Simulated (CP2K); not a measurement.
Runs of CP2K 2026.2 on TiPd. The structure is tetragonal, space group P4/mmm (No. 123). Conventional cell: a = 2.815 Å, b = 2.815 Å, c = 3.866 Å, α = 90.00°, β = 90.00°, γ = 90.00°. Around Pd (site symmetry 4/mmm) lie 8 Ti at 2.77 Å and 4 Pd at 2.81 Å. Around Ti (site symmetry 4/mmm) lie 8 Pd at 2.77 Å and 4 Ti at 2.81 Å. The cell comes from a database or a generator and needn't be the stable form of this composition.

```tsv
task	level	potentials or basis	cell	k mesh	smearing	EPS_DEFAULT	k points reduced by the point group	NGRIDS	points a segment of the path (NPOINTS)	bands added on the path	gap on the mesh (eV)	pressure (GPa)
band structure	PBEsol	POTENTIAL_UZH Pd GTH-PBE-q18, Ti GTH-PBE-q12; TZVP-MOLOPT-PBE-GTH basis	as given	9 × 9 × 7	fermi-dirac 0.0259 eV	1.0E-9	yes	4	6	2	none	-3.3
band structure	LDA	GTH_POTENTIALS Pd GTH-PADE-q18, Ti GTH-PADE-q12; TZVP-MOLOPT-PBE-GTH basis	as given	9 × 9 × 7	fermi-dirac 0.0259 eV	1.0E-9	yes	5	8	2	none	(a)
single point	PBEsol	POTENTIAL_UZH Pd GTH-PBE-q18, Ti GTH-PBE-q12; TZVP-MOLOPT-PBE-GTH basis	atoms moved at random, drawn with an rms of 0.05 Å	9 × 9 × 7	fermi-dirac 0.05 eV	1.0E-10	yes	5	-	-	none	-2.7
relaxation of cell and atoms	PBEsol	POTENTIAL_UZH Pd GTH-PBE-q18, Ti GTH-PBE-q12; TZVP-MOLOPT-PBE-GTH basis	relaxed to 5 GPa	7 × 7 × 5	fermi-dirac 0.0259 eV	1.0E-10	-	5	-	-	none	5.0
band structure	r2SCAN	POTENTIAL_UZH Pd GTH-SCAN-q18, Ti GTH-SCAN-q12; TZVP-MOLOPT-SCAN-GTH basis	as given	9 × 9 × 7	fermi-dirac 0.1 eV	1.0E-9	yes	5	6	6	none	3.1
single point	PBEsol	POTENTIAL_UZH Pd GTH-PBE-q18, Ti GTH-PBE-q12; TZVP-MOLOPT-PBE-GTH basis	as given	9 × 9 × 7	fermi-dirac 0.05 eV	1.0E-10	yes	4	-	-	none	-3.2
```

Alike in all rows: no spin polarisation.

Problem. Estimate the missing entries.

Solution. (a) -11.6.

Caveats: the basis of atomic orbitals isn't converged, which shifts pressures, moduli and gaps; the potentials were made for another functional, which shifts forces and pressure (some runs).

A k mesh can miss the band edges, and the runs leave out spin-orbit coupling on Pd.

A gap of «none» marks a metal or a gap under the smearing width.

Wall times with 2 atoms in the input: LDA band structure, 95 s; PBEsol band structure, 1.7 min; PBEsol single point (2 runs), 1.9 to 2.9 min each; r2SCAN band structure, 3.5 min; PBEsol cell relaxation, 7.8 min. They ran on one thread of Arm Neoverse V2. Launch command of the longest: `OMP_NUM_THREADS=1 cp2k.psmp -i tipd_vcrelax.inp -o tipd_vcrelax.out`. The times give a sense of scale, and aren't a controlled comparison. The hosts were shared, so the times are rough.
